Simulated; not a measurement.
# YSe under changes of volume

One of the cells (23.186 Å³/atom); the others are scaled copies at fixed shape and fractional positions:

```
Y Se
1.0
     0.00000    2.85150    2.85150
     2.85150    0.00000    2.85150
     2.85150    2.85150    0.00000
Y Se
1 1
Direct
  0.50000 0.50000 0.50000
  0.00000 0.00000 0.00000
```

| Property | Result |
| --- | --- |
| Program | unnamed code |
| Functional | revPBE |
| Potentials or basis | built-in PAW |
| Cutoff | 420 eV (not typed: the program's choice for these potentials) |
| k mesh | 8 × 8 × 8 |
| Occupations | tetrahedron |
| Spin | spin-orbit coupling, no magnetisation |

```csv
volume (Å³/atom),energy over the lowest point (meV/atom),pressure (GPa)
21.795,82.89,11.0
22.258,54.52,8.6
22.722,32.78,6.5
23.186,17.00,4.5
23.649,6.62,2.7
24.113,?,?
24.577,0.00,-0.3
```

What does the run at 24.113 Å³/atom give?

Energy over the lowest point 1.11 meV/atom; pressure 1.1 GPa.

Worked out: A Birch-Murnaghan fit of order 3 (a polynomial in V^(-2/3)) to the other rows has its minimum at 24.47 Å³/atom with B0 = V·E''(V) = 74 GPa and B' = 4.4. It gives 1.12 meV/atom at 24.113 Å³/atom, against the run's 1.11, and -dE/dV = 1.1 GPa, against 1.1.

Energies are extrapolated to zero smearing.

Caveats: the PAW data sets come from PBE, with cores solved anew for the run's functional, which leaves a small shift of forces and pressure; with tetrahedron occupations forces and stress needn't match the slope of the energy.

Run times: 7 timed runs behind this (revPBE single point with spin-orbit coupling; inputs of 2 atoms) took 7.4 to 12 s of wall time each (median 8.8 s), on one thread of Intel Xeon Platinum 8488C (Sapphire Rapids). Launch command: `dft run input.yaml --threads 1 --pin off --max-ram 2560MiB --backend cpu --events-out ev --progress --plain --runs-dir out`. The hosts were shared, and the program was a development build.
